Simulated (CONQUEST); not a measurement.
**HgS under changes of volume**

One of the cells (25.047 Å³/atom); the others are scaled copies at fixed shape and fractional positions:

```xyz
4
Lattice="4.1378 0.0000 0.0000 0.0000 4.1378 0.0000 0.0000 0.0000 5.8517" Properties=species:S:1:pos:R:3 pbc="T T T"
Hg    0.0000    0.0000    0.0000
Hg    2.0689    2.0689    2.9259
S     0.0000    2.0689    1.4629
S     2.0689    0.0000    4.3888
```

Measurements of this composition are mostly on another form, of space group No. 152.

| Property | Result |
| --- | --- |
| Program | CONQUEST 1.3 |
| Functional | PBEsol |
| Potentials or basis | PseudoDojo NC PBEsol, DZP, grid of 40 × 40 × 60 points |
| k mesh | 7 × 7 × 5 |
| Occupations | fermi-dirac, width 0.05 eV |
| Spin | no spin polarisation |

```tsv
volume (Å³/atom)	energy over the lowest point (meV/atom)	pressure (GPa)
23.544	39.79	6.5
24.045	22.43	4.7
24.546	10.36	3.1
25.047	3.06	1.6
25.548	0.00	0.4
26.049	?	?
26.550	4.87	-1.8
```

Problem. What does the run at 26.049 Å³/atom give?

Solution. Energy over the lowest point 0.73 meV/atom; pressure -0.8 GPa.

Worked out: A Birch-Murnaghan fit of order 3 (a polynomial in V^(-2/3)) to the other rows has its minimum at 25.69 Å³/atom with B0 = V·E''(V) = 60 GPa and B' = 4.7. It gives 0.73 meV/atom at 26.049 Å³/atom, against the run's 0.73, and -dE/dV = -0.8 GPa, against -0.8.

Energies are extrapolated to zero smearing.

Caveats: the basis of atomic orbitals isn't converged, which shifts pressures, moduli and gaps.

Run times: 7 timed runs behind this (PBEsol equation of state) needed 18 to 24 s of wall time each (median 23 s), on one thread of Intel Xeon 6975P-C (Granite Rapids). Launch command: `OMP_NUM_THREADS=1 Conquest`. The hosts were shared with other jobs, which can slow a run.
